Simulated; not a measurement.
# CsCaF3 under strain

Computed with an electronic-structure code, DFT PBE, scalar-relativistic, plane waves, PAW. (420 eV cutoff, 6×6×6 k-mesh, Gaussian smearing of 0.02 eV, no spin polarisation)

The relaxed crystal:

```
CELL_PARAMETERS angstrom
4.57903 0.00000 0.00000
0.00000 4.57903 0.00000
0.00000 0.00000 4.57903
ATOMIC_POSITIONS crystal
Cs 0.00000 0.00000 0.00000
Ca 0.50000 0.50000 0.50000
F 0.00000 0.50000 0.50000
F 0.50000 0.00000 0.50000
F 0.50000 0.50000 0.00000
```

Deformation: all cell vectors scaled alike, the atoms relaxed, all within the symmetry that the strain leaves. Energies are extrapolated to zero smearing. Gaps are Kohn–Sham gaps over the whole zone.

Spin-orbit coupling is left out, which matters for the bands and energies of heavy elements.

| strain (%) | ΔE (meV/atom) | a (Å) | b (Å) | c (Å) | gap (eV) |
| --- | --- | --- | --- | --- | --- |
| -6.0 | 115.4 | 4.304 | 4.304 | 4.304 | 8.14 |
| -4.0 | 47.7 | 4.396 | 4.396 | 4.396 | 7.73 |
| -2.0 | 11.2 | 4.487 | 4.487 | 4.487 | 7.33 |
| +0.0 | 0.0 | 4.579 | 4.579 | 4.579 | 6.93 |
| +2.0 | 9.1 | 4.671 | 4.671 | 4.671 | 6.57 |
| +4.0 | 34.4 | 4.762 | 4.762 | 4.762 | 6.25 |
| +6.0 | 72.6 | 4.854 | 4.854 | 4.854 | 5.95 |

Question: What stiffness (1/V) d²E/dε² at zero strain does a cubic fit over all points give?

Answer: A cubic fit gives (1/V) d²E/dε² = 436 GPa at zero strain (nine times the bulk modulus at fixed shape).

Question: How fast does the gap move with strain on either side?

Answer: -198 meV per percent on the compressed side and -179 meV per percent on the stretched side; it is indirect at -2.0 %, indirect at zero and indirect at +2.0 %.

Symmetry holds off the tilts and polar distortions that many cubic perovskites undergo.

Run times: 14 of the runs behind this (inputs of 5 atoms) needed 2 to 6.5 s of wall time each (median 4.1 s), on one thread of AMD EPYC 7R43 (Zen 3) or Intel Xeon Platinum 8375C (Ice Lake). Launch command: `dft run input.yaml --threads 1 --pin off --max-ram 2560MiB --backend cpu --events-out ev --progress --plain --runs-dir out`. The hosts were shared with other jobs. The program was a development build.
